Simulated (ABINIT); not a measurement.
# TiS2 (P-3m1) in ABINIT: further runs

The runs below take TiS2 through single point, with PBE, LDA, RPBE.

All numbers are computed with ABINIT 10.8.3 (patched build); they aren't measurements. Logs are shortened: lines on timing, memory, paths and dates and some standing lists are left out, and cuts for length are marked. The log counts tension as positive stress, the text compression.

### 1 The structure

It takes space group P-3m1 (No. 164, trigonal). The conventional cell has a = 3.412 Å, b = 3.412 Å, c = 5.695 Å, α = 90.00°, β = 90.00°, γ = 120.00°. Ti (site symmetry -3m) is surrounded by 6 S at 2.43 Å. S (site symmetry 3m) is surrounded by 3 Ti at 2.43 Å.

### 2 Single point, PBE

Contents of run.abi:

```
# Pseudopotentials
pp_dirpath "./"
pseudos "Ti.upf, S.upf"

# Structure
acell 3*1.0 Angstrom
rprim
     3.4120000000     0.0000000000     0.0000000000
    -1.7060000000     2.9548786777     0.0000000000
     0.0000000000     0.0000000000     5.6950000000
ntypat 2
znucl 22 16
natom 3
typat 1 2 2
xred
     0.0000000000     0.0000000000     0.0000000000
     0.6666666667     0.3333333333     0.7500000000
     0.3333333333     0.6666666667     0.2500000000

# Plane-wave basis
ecut 42.0

# k points
kptopt 1
ngkpt 7 7 4
nshiftk 1
shiftk 0.0 0.0 0.0

# Exchange and correlation
ixc 11

# Bands and occupations
nband 16
occopt 3
tsmear 0.05 eV

# SCF cycle
nstep 100
tolvrs 1.0e-10

# Output
iomode 3
prtwf 0
prtden 0
prteig 0
prtebands 0
```

Potentials or basis: PseudoDojo NC SR PBE v0.4 stringent.

Started as:

```console
abinit run.abi > log 2>&1
```

run.abo:

```text
.Version 10.8.3 of ABINIT
 Symmetries : space group P-3 m 1 (#164); Bravais hP (primitive hexag.)
================================================================================
 Values of the parameters that define the memory need of the present run
     intxc =       0    ionmov =       0      iscf =       7    lmnmax =       6
     lnmax =       6     mgfft =      64  mpssoang =       3    mqgrid =    3140
     natom =       3  nloc_mem =       1    nspden =       1   nspinor =       1
    nsppol =       1      nsym =      12    n1xccc =    2501    ntypat =       2
    occopt =       3   xclevel =       2
       mpw =        5067          nfft =      102400          nkpt =          28
================================================================================
================================================================================

--------------------------------------------------------------------------------
------------- Echo of variables that govern the present computation ------------
--------------------------------------------------------------------------------
 -outvars: echo values of preprocessed input variables --------
            acell      1.8897261259E+00  1.8897261259E+00  1.8897261259E+00 Bohr
              amu      4.78800000E+01  3.20660000E+01
             ecut      4.20000000E+01 Hartree
              ixc          11
         kptrlatt        7    0    0      0    7    0      0    0    4
          kptrlen      4.30479611E+01
            natom           3
            nband          16
            ngfft          40      40      64
             nkpt          28
            nstep         100
             nsym          12
           ntypat           2
           occopt           3
           prtden           0
        prtebands           0
           prteig           0
            prtwf           0
            rprim      3.4120000000E+00  0.0000000000E+00  0.0000000000E+00
                      -1.7060000000E+00  2.9548786777E+00  0.0000000000E+00
                       0.0000000000E+00  0.0000000000E+00  5.6950000000E+00
          spgroup         164
           tolvrs      1.00000000E-10
           tsmear      1.83746611E-03 Hartree
            typat      1  2  2
           xangst      0.0000000000E+00  0.0000000000E+00  0.0000000000E+00
                       1.7060000000E+00  9.8495955923E-01  4.2712500000E+00
                      -4.5480449817E-16  1.9699191185E+00  1.4237500000E+00
            xcart      0.0000000000E+00  0.0000000000E+00  0.0000000000E+00
                       3.2238727708E+00  1.8613038120E+00  8.0714927153E+00
                      -8.5945594237E-16  3.7226076241E+00  2.6904975718E+00
             xred      0.0000000000E+00  0.0000000000E+00  0.0000000000E+00
                       6.6666666667E-01  3.3333333333E-01  7.5000000000E-01
                       3.3333333333E-01  6.6666666667E-01  2.5000000000E-01
            znucl       22.00000   16.00000

================================================================================

 chkinp: Checking input parameters for consistency.

================================================================================
== DATASET  1 ==================================================================

--- !DatasetInfo
iteration_state: {dtset: 1, }
dimensions: {natom: 3, nkpt: 28, mband: 16, nsppol: 1, nspinor: 1, nspden: 1, mpw: 5067, }
cutoff_energies: {ecut:  42.0, pawecutdg:  -1.0, }
electrons: {nelect:   2.40000000E+01, charge:   0.00000000E+00, occopt:   3.00000000E+00, tsmear:   1.83746611E-03, }
meta: {optdriver: 0, ionmov: 0, optcell: 0, iscf: 7, paral_kgb: 0, }
...

 Exchange-correlation functional for the present dataset will be:
  GGA: Perdew-Burke-Ernzerhof functional - ixc=11
  J.P.Perdew, K.Burke, M.Ernzerhof, PRL 77, 3865 (1996)

 Real(R)+Recip(G) space primitive vectors, cartesian coordinates (Bohr,Bohr^-1):
 R(1)=  6.4477455  0.0000000  0.0000000  G(1)=  0.1550930  0.0895430  0.0000000
 R(2)= -3.2238728  5.5839114  0.0000000  G(2)=  0.0000000  0.1790859  0.0000000
 R(3)=  0.0000000  0.0000000 10.7619903  G(3)=  0.0000000  0.0000000  0.0929196
 Unit cell volume ucvol=  3.8747082E+02 bohr^3
 Angles (23,13,12)=  9.00000000E+01  9.00000000E+01  1.20000000E+02 degrees

 getcut: wavevector=  0.0000  0.0000  0.0000  ngfft=  40  40  64
         ecut(hartree)=     42.000   => boxcut(ratio)=   2.03844

--- Pseudopotential description ------------------------------------------------
- pspini: atom type   1  psp file is ./Ti.upf
12 -101130 2 -1 1586                          pspcod,pspxc,lmax,lloc,mmax
     nproj     2     2     2

- pspini: atom type   2  psp file is ./S.upf
12 -101130 2 -1 1148                          pspcod,pspxc,lmax,lloc,mmax
     nproj     2     2     2

   7.86360645E+02                                ecore*ucvol(ha*bohr**3)
--------------------------------------------------------------------------------

================================================================================

--- !BeginCycle
iteration_state: {dtset: 1, }
solver: {iscf: 7, nstep: 100, nline: 4, wfoptalg: 0, }
tolerances: {tolvrs: 1.00E-10, }
...

     iter   Etot(hartree)      deltaE(h)  residm     vres2
 ETOT  1  -81.215737342075    -8.122E+01 1.119E-01 1.152E+03
 ETOT  2  -74.270628479720     6.945E+00 3.189E-02 6.398E+04
 ETOT  3  -81.496803483587    -7.226E+00 1.180E-02 1.397E+01
 ETOT  4  -81.503832619647    -7.029E-03 8.057E-03 7.392E+00
 ETOT  5  -81.504624159378    -7.915E-04 1.901E-03 4.381E-01
 ETOT  6  -81.504659743010    -3.558E-05 3.067E-03 1.124E-01
 ETOT  7  -81.504667673677    -7.931E-06 7.521E-04 9.437E-03
 ETOT  8  -81.504668803686    -1.130E-06 1.522E-03 1.502E-03
 ETOT  9  -81.504668951822    -1.481E-07 5.716E-04 4.164E-05
 ETOT 10  -81.504668965226    -1.340E-08 1.078E-03 1.211E-06
 ETOT 11  -81.504668966164    -9.382E-10 4.124E-04 1.162E-06
 ETOT 12  -81.504668966363    -1.983E-10 7.993E-04 4.455E-08
 ETOT 13  -81.504668966387    -2.404E-11 2.804E-04 4.226E-08
 ETOT 14  -81.504668966397    -1.017E-11 5.494E-04 1.461E-09
 ETOT 15  -81.504668966397    -2.842E-13 1.852E-04 1.013E-10
 ETOT 16  -81.504668966402    -4.519E-12 3.583E-04 1.493E-11

 At SCF step   16       vres2   =  1.49E-11 < tolvrs=  1.00E-10 =>converged.

 Cartesian components of stress tensor (hartree/bohr^3)
  sigma(1 1)= -2.95314859E-06  sigma(3 2)=  0.00000000E+00
  sigma(2 2)= -2.95314854E-06  sigma(3 1)=  0.00000000E+00
  sigma(3 3)= -3.80632679E-05  sigma(2 1)=  0.00000000E+00

--- !ResultsGS
iteration_state: {dtset: 1, }
comment   : Summary of ground state results
lattice_vectors:
- [  6.4477455,   0.0000000,   0.0000000, ]
- [ -3.2238728,   5.5839114,   0.0000000, ]
- [  0.0000000,   0.0000000,  10.7619903, ]
lattice_lengths: [   6.44775,    6.44775,   10.76199, ]
lattice_angles: [ 90.000,  90.000, 120.000, ] # degrees, (23, 13, 12)
lattice_volume:   3.8747082E+02
convergence: {deltae: -4.519E-12, res2:  1.493E-11, residm:  3.583E-04, diffor: null, }
etotal    :  -8.15046690E+01
entropy   :   0.00000000E+00
fermie    :   2.03327918E-01
cartesian_stress_tensor: # hartree/bohr^3
- [ -2.95314859E-06,   0.00000000E+00,   0.00000000E+00, ]
- [  0.00000000E+00,  -2.95314854E-06,   0.00000000E+00, ]
- [  0.00000000E+00,   0.00000000E+00,  -3.80632679E-05, ]
pressure_GPa:   4.3121E-01
xred      :
- [  0.0000E+00,   0.0000E+00,   0.0000E+00, Ti]
- [  6.6667E-01,   3.3333E-01,   7.5000E-01,  S]
- [  3.3333E-01,   6.6667E-01,   2.5000E-01,  S]
cartesian_forces: # hartree/bohr
- [ -0.00000000E+00,  -3.21476591E-29,  -1.44560290E-19, ]
- [ -8.35220685E-29,  -1.28590637E-28,   2.54902450E-03, ]
- [  8.35220685E-29,   1.60738296E-28,  -2.54902450E-03, ]
force_length_stats: {min:   1.44560290E-19, max:   2.54902450E-03, mean:   1.69934967E-03, }
...

 Integrated electronic density in atomic spheres:
 ------------------------------------------------
 Atom  Sphere_radius  Integrated_density
    1        2.00000          9.43182980
    2        2.00000          3.92057048
    3        2.00000          3.92057048
================================================================================

 ----iterations are completed or convergence reached----

 Mean square residual over all n,k,spin=   23.706E-07; max=  35.829E-05
 reduced coordinates (array xred) for    3 atoms
       0.000000000000      0.000000000000      0.000000000000
       0.666666666667      0.333333333333      0.750000000000
       0.333333333333      0.666666666667      0.250000000000
 rms dE/dt=  1.2932E-02; max dE/dt=  2.7433E-02; dE/dt below (all hartree)
    1       0.000000000000      0.000000000000      0.000000000000
    2       0.000000000000      0.000000000000     -0.027432576935
    3      -0.000000000000     -0.000000000000      0.027432576935

 cartesian coordinates (angstrom) at end:
    1      0.00000000000000     0.00000000000000     0.00000000000000
    2      1.70600000000000     0.98495955923333     4.27125000000000
    3     -0.00000000000000     1.96991911846667     1.42375000000000

 cartesian forces (hartree/bohr) at end:
    1     -0.00000000000000    -0.00000000000000    -0.00000000000000
    2     -0.00000000000000    -0.00000000000000     0.00254902450227
    3      0.00000000000000     0.00000000000000    -0.00254902450227
 frms,max,avg= 1.2016217E-03 2.5490245E-03   0.000E+00  0.000E+00  0.000E+00 h/b

 cartesian forces (eV/Angstrom) at end:
    1     -0.00000000000000    -0.00000000000000    -0.00000000000000
    2     -0.00000000000000    -0.00000000000000     0.13107611004347
    3      0.00000000000000     0.00000000000000    -0.13107611004347
 frms,max,avg= 6.1789871E-02 1.3107611E-01   0.000E+00  0.000E+00  0.000E+00 e/A
 length scales=  1.889726125908  1.889726125908  1.889726125908 bohr
              =  1.000000000000  1.000000000000  1.000000000000 angstroms
 Fermi (or HOMO) energy (hartree) =   0.20333   Average Vxc (hartree)=  -0.37467
 Eigenvalues (hartree) for nkpt=  28  k points:
 kpt#   1, nband= 16, wtk=  0.00510, kpt=  0.0000  0.0000  0.0000 (reduced coord)
  -1.91572   -1.04241   -1.04071   -1.04071   -0.30236   -0.24058    0.00715    0.10128
   0.10128    0.20207    0.20553    0.20553    0.22129    0.22129    0.23647    0.32972
      occupation numbers for kpt#   1
   2.00000    2.00000    2.00000    2.00000    2.00000    2.00000    2.00000    2.00000
   2.00000    1.33074    0.46315    0.46315    0.00011    0.00011    0.00000    0.00000
 prteigrs : prtvol=0 or 1, do not print more k-points.

--- !EnergyTerms
iteration_state     : {dtset: 1, }
comment             : Components of total free energy in Hartree
kinetic             :  3.09038424592097E+01
hartree             :  2.33806929392829E+01
xc                  : -1.49938046285118E+01
Ewald energy        : -5.10485372931196E+01
psp_core            :  2.02947059431486E+00
local_psp           : -7.55168962458965E+01
non_local_psp       :  3.74082565333797E+00
internal            : -8.15044065213824E+01
'-kT*entropy'       : -2.62445019217301E-04
total_energy        : -8.15046689664016E+01
total_energy_eV     : -2.21785502809558E+03
band_energy         : -9.90769029504690E+00
...

 Cartesian components of stress tensor (hartree/bohr^3)
  sigma(1 1)= -2.95314859E-06  sigma(3 2)=  0.00000000E+00
  sigma(2 2)= -2.95314854E-06  sigma(3 1)=  0.00000000E+00
  sigma(3 3)= -3.80632679E-05  sigma(2 1)=  0.00000000E+00

-Cartesian components of stress tensor (GPa)         [Pressure=  4.3121E-01 GPa]
- sigma(1 1)= -8.68846311E-02  sigma(3 2)=  0.00000000E+00
- sigma(2 2)= -8.68846298E-02  sigma(3 1)=  0.00000000E+00
- sigma(3 3)= -1.11986001E+00  sigma(2 1)=  0.00000000E+00

== END DATASET(S) ==============================================================
================================================================================

 -outvars: echo values of variables after computation  --------
            acell      1.8897261259E+00  1.8897261259E+00  1.8897261259E+00 Bohr
           etotal     -8.1504668966E+01
            fcart     -0.0000000000E+00 -3.2147659145E-29 -1.4456028966E-19
                      -8.3522068474E-29 -1.2859063658E-28  2.5490245023E-03
                       8.3522068474E-29  1.6073829572E-28 -2.5490245023E-03
            rprim      3.4120000000E+00  0.0000000000E+00  0.0000000000E+00
                      -1.7060000000E+00  2.9548786777E+00  0.0000000000E+00
                       0.0000000000E+00  0.0000000000E+00  5.6950000000E+00
           strten     -2.9531485883E-06 -2.9531485440E-06 -3.8063267926E-05
                       0.0000000000E+00  0.0000000000E+00  0.0000000000E+00
           xangst      0.0000000000E+00  0.0000000000E+00  0.0000000000E+00
                       1.7060000000E+00  9.8495955923E-01  4.2712500000E+00
                      -4.5480449817E-16  1.9699191185E+00  1.4237500000E+00
             xred      0.0000000000E+00  0.0000000000E+00  0.0000000000E+00
                       6.6666666667E-01  3.3333333333E-01  7.5000000000E-01
                       3.3333333333E-01  6.6666666667E-01  2.5000000000E-01
 Calculation completed.
```

Run time: 1.9 min. Hardware: 1 thread of Intel Xeon at 2.70GHz, shared host; peak memory 0.12 GiB.

Results:

| Property | Result |
| --- | --- |
| Free energy | -2217.8550 eV |
| Pressure | 0.4 GPa |
| Largest force | 0.131 eV/Å |
| Band gap on the k mesh | none (metal or under the smearing width) |
| Valence electrons inside the program's atomic spheres | Ti 9.43; S 3.92 |

Forces on the atoms (eV/Å):
```
Ti   0.000  0.000  0.000
S    0.000  0.000  0.131
S    0.000  0.000 -0.131
```

### 3 Single point, LDA

run.abi, as its differences from that of step 2:

```diff
@@ -20,3 +20,3 @@
 # Plane-wave basis
-ecut 42.0
+ecut 952.398519 eV
 
@@ -29,3 +29,3 @@
 # Exchange and correlation
-ixc 11
+ixc 7
 
@@ -46 +46,2 @@
 prtebands 0
+enunit 1
```

Potentials or basis: PseudoDojo NC SR LDA v0.4.1 standard.

Started as:

```console
abinit run.abi > log 2>&1
```

It took 74 s on 1 thread of Arm Neoverse V1, shared host; peak memory 0.09 GiB.

Results (log left out):

```yaml
Free_energy: -2220.7350 eV
Largest_force: 0.425 eV/Å
Band_gap_on_the_k_mesh: none (metal or under the smearing width)
Valence_electrons_inside_the_program's_atomic_spheres: Ti 9.43; S 3.86
```

Forces on the atoms (eV/Å):
```
Ti   0.000  0.000  0.000
S    0.000  0.000  0.425
S    0.000  0.000 -0.425
```

Levels at points of the mesh, in eV from the Fermi level:
```tsv
k point	band 8	band 9	band 10	band 11	band 12	band 13	band 14	band 15	band 16
(0.00, 0.00, 0.00)	-2.74	-2.74	0.01	0.11	0.11	0.46	0.46	0.85	3.48
(0.00, 0.00, 0.50)	-2.70	-2.70	-2.48	-0.07	-0.07	0.44	0.44	1.47	3.79
```

Caveat: the cutoff is too short for stress, so the log's stress isn't used.

### 4 Single point, RPBE

Contents of run.abi:

```
pp_dirpath "./"
pseudos "Ti.upf, S.upf"

acell 6.4477455372 6.4477455372 10.7619902797
rprim
     1.0000000000     0.0000000000     0.0000000000
    -0.5000000000     0.8660254038     0.0000000000
     0.0000000000     0.0000000000     1.0000000000
ntypat 2
znucl 22 16
natom 3
typat 1 2 2
xcart
     0.0000000000     0.0000000000     0.0000000000
     3.2238727689     1.8613038106     8.0714927098
    -0.0000000003     3.7226076218     2.6904975699

ecut 38.0

kptopt 1
ngkpt 7 7 4
nshiftk 1
shiftk 0.0 0.0 0.0

ixc 15

nband 16
occopt 3
tsmear 0.00183747

nstep 100
tolvrs 1.0e-10

iomode 3
prtwf 0
prtden 0
prteig 0
prtebands 0
enunit 2
```

Potentials or basis: PseudoDojo NC SR PBE v0.5 stringent.

Started as:

```console
abinit run.abi > log 2>&1
```

Wall time 80 s (1 thread of Arm Neoverse V1, shared host); peak memory 0.1 GiB.

It converged, with:

```
Free energy                                           : -2218.8852 eV
Pressure                                              : 2.9 GPa
Largest force                                         : 0.101 eV/Å
Band gap on the k mesh                                : none (metal or under the smearing width)
Valence electrons inside the program's atomic spheres : Ti 9.40; S 3.91
```

Forces in eV/Å, atoms in the order of the input:
```
Ti   0.000  0.000  0.000
S    0.000  0.000  0.101
S    0.000  0.000 -0.101
```

Stress tensor (GPa, compression positive):
```
2.57 0.00 0.00
0.00 2.57 0.00
0.00 0.00 3.51
```

Levels at points of the mesh, in eV from the Fermi level:
```tsv
k point	band 9	band 10	band 11	band 12	band 13	band 14	band 15	band 16
(0.00, 0.00, 0.00)	-2.79	-0.06	0.04	0.04	0.49	0.49	0.92	3.41
(0.00, 0.00, 0.50)	-2.74	-2.40	-0.14	-0.14	0.48	0.48	1.48	3.70
```

Caveat: the potentials were made for another functional, which shifts forces and pressure.

### 5 Single point, PBE (atoms moved at random)

Contents of run.abi:

```
# Pseudopotentials
pp_dirpath "./"
pseudos "Ti.upf, S.upf"

# Structure
acell 3*1.0 Angstrom
rprim
     3.4120000000     0.0000000000     0.0000000000
    -1.7060000000     2.9548786777     0.0000000000
     0.0000000000     0.0000000000     5.6950000000
ntypat 2
znucl 22 16
natom 3
typat 1 2 2
xred
    -0.0034220000    -0.0026110000     0.0012930000
     0.6695970000     0.3337370000     0.7549120000
     0.3391440000     0.6680300000     0.2512000000
chkprim 0
chksymtnons 0
tolsym 1.0e-6

# Plane-wave basis
ecut 42.0

# k points
kptopt 1
ngkpt 7 7 4
nshiftk 1
shiftk 0.0 0.0 0.0

# Exchange and correlation
ixc 11

# Bands and occupations
nband 16
occopt 3
tsmear 0.00183747

# SCF cycle
nstep 100
tolvrs 1.0e-10

# Output
iomode 3
prtwf 0
prteig 0
prtebands 0
enunit 2
prtden 1
prtvha 1
prtvclmb 1
prtpot 1
prtelf 1
```

Started as:

```console
abinit run.abi > log 2>&1
```

It took 5.8 min on 1 thread of Arm Neoverse V1, shared host; peak memory 0.2 GiB.

Results (log left out):

* Free energy: -2217.8553 eV
* Pressure: 1.1 GPa
* Largest force: 0.131 eV/Å
* Band gap on the k mesh: none (metal or under the smearing width)
* Valence electrons inside the program's atomic spheres: Ti 9.43; S 3.92, 3.91

Forces on the atoms (eV/Å):
```
Ti   0.023  0.012  0.128
S    0.014  0.003 -0.064
S   -0.037 -0.015 -0.064
```

Stress tensor (GPa, compression positive):
```
 0.68  0.05 -0.19
 0.05  0.65 -0.07
-0.19 -0.07  2.04
```

Levels at points of the mesh, in eV from the Fermi level:
```csv
k point,band 9,band 10,band 11,band 12,band 13,band 14,band 15,band 16
"(0.00, 0.00, 0.00)",-2.82,-0.05,0.02,0.04,0.49,0.50,0.93,3.48
"(0.00, 0.00, 0.50)",-2.78,-2.40,-0.13,-0.13,0.47,0.47,1.51,3.77
```

### 6 Summary

| level | potentials or basis | cell | cutoff (eV) | gap on the mesh (eV) | pressure (GPa) | largest force (eV/Å) |
| --- | --- | --- | --- | --- | --- | --- |
| PBE | PseudoDojo NC SR PBE v0.4 stringent | as given | 1143 | none | 0.4 | 0.13 |
| LDA | PseudoDojo NC SR LDA v0.4.1 standard | as given | 952 | none | - | 0.42 |
| RPBE | PseudoDojo NC SR PBE v0.5 stringent | as given | 1034 | none | 2.9 | 0.10 |
| PBE | PseudoDojo NC SR PBE v0.5 stringent | atoms moved at random | 1143 | none | 1.1 | 0.13 |

Alike in all rows: task single point; no spin polarisation; k mesh 7 × 7 × 4; smearing fermi-dirac 0.05 eV.

Caveats: the potentials were made for another functional, which shifts forces and pressure (some runs).

Absolute energies hang on the potentials; compare differences alone.
